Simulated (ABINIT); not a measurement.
Write the native input for ABINIT 10.8.3 (patched build) that does the following.

```yaml
Task: band structure
Functional: AM05
Potentials_or_basis: JTH PAW PBE v2.0 sp
Cutoff: 408 eV
k_mesh: 7 × 7 × 4
Occupations: fermi-dirac, width 0.05 eV
Spin: no spin polarisation
Fine-grid_cutoff: 816.342 eV
Exchange_and_correlation_inside_the_PAW_spheres: full angular mesh (pawxcdev 0, this build's default; the released program takes 1)
```

The system is InAs.

```
In As
1.0
     4.31140    0.00000    0.00000
    -2.15570    3.73378    0.00000
     0.00000    0.00000    7.08879
In As
2 2
Direct
  0.33333 0.66667 0.00059
  0.66667 0.33333 0.50059
  0.33333 0.66667 0.37491
  0.66667 0.33333 0.87491
```

Measurements of this composition are mostly on another form, of space group No. 216.

These files were run (other wordings do the same):

run.abi

```
# Datasets: ground state, then fixed potential
ndtset 2

# Pseudopotentials
pp_dirpath "./"
pseudos "In.GGA_PBE-JTH_sp.xml, As.GGA_PBE-JTH_sp.xml"

# Structure
acell 3*1.0
rprim
     8.1473646477     0.0000000000     0.0000000000
    -4.0736823240     7.0558247588     0.0000000000
     0.0000000000     0.0000000000    13.3958633024
ntypat 2
znucl 49 33
natom 4
typat 1 1 2 2
xred
     0.3333333333     0.6666666667     0.0005881400
     0.6666666667     0.3333333333     0.5005881400
     0.3333333333     0.6666666667     0.3749118600
     0.6666666667     0.3333333333     0.8749118600

# Plane-wave basis
ecut 408.170794 eV
pawecutdg 30.0

# Exchange and correlation
ixc -120135

# Bands and occupations
occopt 3
tsmear 0.00183747

# SCF cycle
nstep 100

# Output
iomode 3
prtwf 0
prteig 0
prtebands 0
enunit 1
prtden1 1

# Dataset 1
kptopt1 1
ngkpt1 7 7 4
nshiftk1 1
shiftk1 0.0 0.0 0.0
nband1 12
tolvrs1 1.0e-9

# Dataset 2: bands along G-M-K-G-A-L-H-A
iscf2 -2
getden2 1
nband2 16
nbdbuf2 2
tolwfr2 1.0e-12
kptopt2 -7
ndivsm2 5
prteig2 1
prtvol2 -3
kptbounds2
     0.0000000000     0.0000000000     0.0000000000
     0.5000000000     0.0000000000     0.0000000000
     0.3333333333     0.3333333333     0.0000000000
     0.0000000000     0.0000000000     0.0000000000
     0.0000000000     0.0000000000     0.5000000000
     0.5000000000     0.0000000000     0.5000000000
     0.3333333333     0.3333333333     0.5000000000
     0.0000000000     0.0000000000     0.5000000000
```

Potentials or basis: JTH PAW PBE v2.0 sp.

Launch:

```sh
$ abinit run.abi > log 2>&1
```

Results of the run:

The largest force is 0.005 eV/Å and the band gap on the k mesh is none (metal or under the smearing width).

Caveat: the PAW data sets were made with another functional, which shifts forces and pressure a little; spin-orbit coupling is left out, which moves the levels of the heavy elements; this set keeps more shells in the core, which shifts pressures and gaps; this crystal is a semiconductor, whose small gap the functional closes, so the metal is an error of the method; the atomic spheres overlap.

It took 46 s on 1 thread of Arm Neoverse V2 (shared host), peak memory 0.14 GiB.
